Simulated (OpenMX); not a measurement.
TaP under changes of volume

One of the cells (15.756 Å³/atom); the others are scaled copies at fixed shape and fractional positions:

```
CELL_PARAMETERS angstrom
-1.66250 1.66250 5.70070
1.66250 -1.66250 5.70070
1.66250 1.66250 -5.70070
ATOMIC_POSITIONS crystal
Ta 0.74958 0.74958 0.00000
Ta 0.49958 0.99958 0.50000
P 0.16642 0.16642 0.00000
P 0.91642 0.41642 0.50000
```

The cell is a database's computed one.

```yaml
Program: OpenMX 3.8.5
Functional: LDA
Potentials_or_basis: OpenMX 2013 LDA set, Ta7.0-s3p2d2f1, P7.0-s2p2d1f1, fixed grid of 40 × 40 × 28 points
k_mesh: 11 × 11 × 11
Occupations: fermi-dirac, width 0.05 eV
Spin: no spin polarisation
```

| volume (Å³/atom) | energy over the lowest point (meV/atom) | largest force (eV/Å) |
| --- | --- | --- |
| 14.811 | 6.74 | 0.025 |
| 15.126 | 0.00 | 0.017 |
| 15.441 | 2.87 | 0.010 |
| 15.756 | 14.35 | 0.002 |
| 16.071 | 33.57 | 0.007 |
| 16.386 | 59.70 | 0.012 |
| 16.702 | ? | ? |

Q: What does the run at 16.702 Å³/atom give?

A: Energy over the lowest point 92.00 meV/atom; largest force 0.017 eV/Å.

Worked out: A Birch-Murnaghan fit of order 3 (a polynomial in V^(-2/3)) to the other rows has its minimum at 15.18 Å³/atom with B0 = V·E''(V) = 231 GPa and B' = 4.3 at fixed shape and positions, which overstates the stiffness. It gives 92.16 meV/atom at 16.702 Å³/atom, against the run's 92.00.

Energies are extrapolated to zero smearing.

Caveats: the basis of atomic orbitals isn't converged, which shifts pressures, moduli and gaps.

Cost: 7 timed runs behind this (LDA single point; inputs of 4 atoms) took 7.9 to 11 min of wall time each (median 9.4 min), on one thread of Intel Xeon 6975P-C (Granite Rapids). Launch command: `openmx TaP.dat -nt 1 > TaP.std`. The hosts were shared with other jobs.
